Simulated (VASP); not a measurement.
## K2S: equation of state with PBEsol

Crystal: K2S.

```
K S
1.0
     0.00000    3.70694    3.70694
     3.70694    0.00000    3.70694
     3.70694    3.70694    0.00000
K S
2 1
Direct
  0.25000 0.25000 0.25000
  0.75000 0.75000 0.75000
  0.00000 0.00000 0.00000
```

The cell is a database's computed one.

```json
{
  "Program": "VASP 6.6.1",
  "Task": "equation of state",
  "Functional": "PBEsol",
  "Potentials or basis": "VASP PAW PBE potentials, release 64 (K_sv, S)",
  "Cutoff": "520 eV",
  "k mesh": "6 × 6 × 6",
  "Occupations": "fermi-dirac, width 0.05 eV",
  "Spin": "no spin polarisation",
  "Ladder": "free",
  "Further INCAR settings": "ALGO = Normal; EDIFF = 1e-07; NBANDS = 19"
}
```

```yaml
Equilibrium_volume: 33.04 Å³/atom
Bulk_modulus: 20.0 GPa
Pressure_derivative_of_the_bulk_modulus: 4.4
```

Energy against volume, from the lowest point:
```
volume (Å³/atom)  energy (meV/atom)
          31.921               2.42
          32.601               0.28
          33.280               0.00
          33.959               1.40
          34.638               4.31
          35.317               8.55
          35.997              14.01
```

All runs of the series together: 4.8 min on 1 thread of Intel(R) Xeon(R) Platinum 8488C (Sapphire Rapids), on a shared host.

Caveat: the PAW data sets were made with another functional, which shifts forces and pressure a little.
